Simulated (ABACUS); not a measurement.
BiTeBr, 3 atoms in the cell. Symmetry: P3m1, No. 156, trigonal system. The conventional cell has a = 4.310 Å, b = 4.310 Å, c = 6.808 Å, α = 90.00°, β = 90.00°, γ = 120.00°. Around Bi (site symmetry 3m) lie 3 Te at 3.03 Å and 3 Br at 3.11 Å. Te (site symmetry 3m) has 3 Bi at 3.03 Å as nearest neighbours. Br (site symmetry 3m) has 3 Bi at 3.11 Å as nearest neighbours. The cell is a database's computed one.

* Program: ABACUS 3.10.1
* Task: single point
* Functional: LDA
* Potentials or basis: PseudoDojo NC SR 0.4.1 LDA standard
* Cutoff: 1129 eV
* Density cutoff: 4517 eV
* Basis: plane waves
* k mesh: 6 × 6 × 3
* Occupations: fermi-dirac, width 0.05 eV
* Spin: no spin polarisation
* Radial cutoff of the potentials (pseudo_rcut): 7 bohr
* SCF threshold on the density: 1e-08
* Max SCF steps: 100
* Eigensolver: dav
* Mixing: broyden
* Mixing share: 0.7
* Symmetry key: 1
* Bands: 29

Potentials or basis: PseudoDojo NC SR 0.4.1 LDA standard, plane waves.

Run with:

```bash
$ OMP_NUM_THREADS=1 mpirun -np 4 abacus > log
```

Hardware: 4 MPI ranks on Intel(R) Xeon(R) Platinum 8488C (Sapphire Rapids), with other jobs on the host.

**Question.** Estimate the wall time of this run.

**Answer.** Run time: 20 s on 4 MPI ranks on Intel(R) Xeon(R) Platinum 8488C (Sapphire Rapids), with other jobs on the host, peak memory 0.8 GiB a rank. Counts: scf iterations 8, k points 17, bands 29, ranks 4.
